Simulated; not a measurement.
# LiBH4, one structure, two calculations

Cell: a structure deposited in the COD, its atoms then relaxed with PBE in this cell.

Space group Ama2 (No. 40); a = 6.4494, b = 5.3070, c = 5.2919 Å.

```
site  Wyckoff  site symmetry       x       y       z
  Li       4a            ..2  0.0000  0.0000  0.9983
   B       4b            m..  0.2500  0.2335  0.2509
  H5       4b            m..  0.2500  0.2791  0.4747
  H7       8c              1  0.0966  0.8229  0.6485
 H11       4b            m..  0.2500  0.0055  0.2452
```

One atom of each set is listed; the run and its k-mesh use a cell of 12 atoms with edges of 6.45, 3.75, 3.75 Å.

First run. Method: Kohn–Sham DFT, PBE, plane waves and PAW, scalar-relativistic, 420 eV cutoff, Γ-centred 5×7×7 k-points, Fermi–Dirac smearing 0.02 eV.

```json
{"site": "Li", "V_zz (10²¹ V/m²)": "-0.035", "η": "0.16"}
{"site": "B", "V_zz (10²¹ V/m²)": "0.25", "η": "0.71"}
{"site": "H5", "V_zz (10²¹ V/m²)": "1.83", "η": "0.12"}
{"site": "H7", "V_zz (10²¹ V/m²)": "1.70", "η": "0.14"}
{"site": "H11", "V_zz (10²¹ V/m²)": "1.82", "η": "0.07"}
```

Second run. The same atoms and settings, except that the gradients are read without the response of the frozen cores to their surroundings (frozen_core: stored), which the first run includes.

(1) Given the first result, estimate the second.

Results:

(1) 

| site | V_zz | η | change of V_zz |
| --- | --- | --- | --- |
| Li | -0.035 | 0.16 | 0.00 |
| B | 0.26 | 0.73 | +0.01 |
| H5 | 1.83 | 0.12 | 0.00 |
| H7 | 1.70 | 0.14 | 0.00 |
| H11 | 1.82 | 0.07 | 0.00 |

No V_zz moves by more than 0.01.

The lattice is static: at room temperature BH₄ may turn and average the couplings of its hydrogen.

Run times: of two timed runs behind this (inputs of 12 atoms), the shorter took 11 s of wall time and the longer 24 s, on one thread of Intel Xeon Platinum 8259CL (Skylake/Cascade Lake). Launch command: `dft run input.yaml --threads 1 --pin off --max-ram 2560MiB --backend cpu --events-out ev --progress --plain --runs-dir out`. The hosts were shared, so the times are rough. The program was a development build.
